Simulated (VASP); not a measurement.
Crystal: La3Pb.

```
La Pb
1.0
     5.07332    0.00000    0.00000
     0.00000    5.07332    0.00000
     0.00000    0.00000    5.07332
La Pb
3 1
Direct
  0.50000 0.50000 0.00000
  0.50000 0.00000 0.50000
  0.00000 0.50000 0.50000
  0.00000 0.00000 0.00000
```

The cell comes from a database or a generator and needn't be the stable form of this composition.

Base run:

* Program: VASP 6.6.1
* Functional: PBE
* Potentials or basis: VASP PAW PBE potentials, release 64 (La, Pb_d)
* Cutoff: 520 eV
* k mesh: 4 × 4 × 4
* Occupations: fermi-dirac, width 0.1 eV
* Spin: no spin polarisation

Its results: band gap on the k mesh none (metal or under the smearing width); pressure 0.4 GPa.

**Question.** The run is repeated on the same cell with these changes: k mesh from 4 × 4 × 4 to 3 × 3 × 3; further incar settings from ALGO = Normal; EDIFF = 1e-07; NBANDS = 32 to ALGO = Normal; EDIFF = 1e-06; NBANDS = 32. What comes out?

**Answer.** Band gap on the k mesh none (metal or under the smearing width); pressure 1.2 GPa.

Caveats: some runs use coarse meshes.

Time and hardware: of two timed runs behind this (PBE single point; inputs of 4 atoms), the shorter took 16 s of wall time and the longer 30 s, on one MPI rank of Intel Xeon 6975P-C (Granite Rapids). Launch command: `mpirun -np 1 vasp_std > vasp.out`. The hosts were shared, so the times are rough.
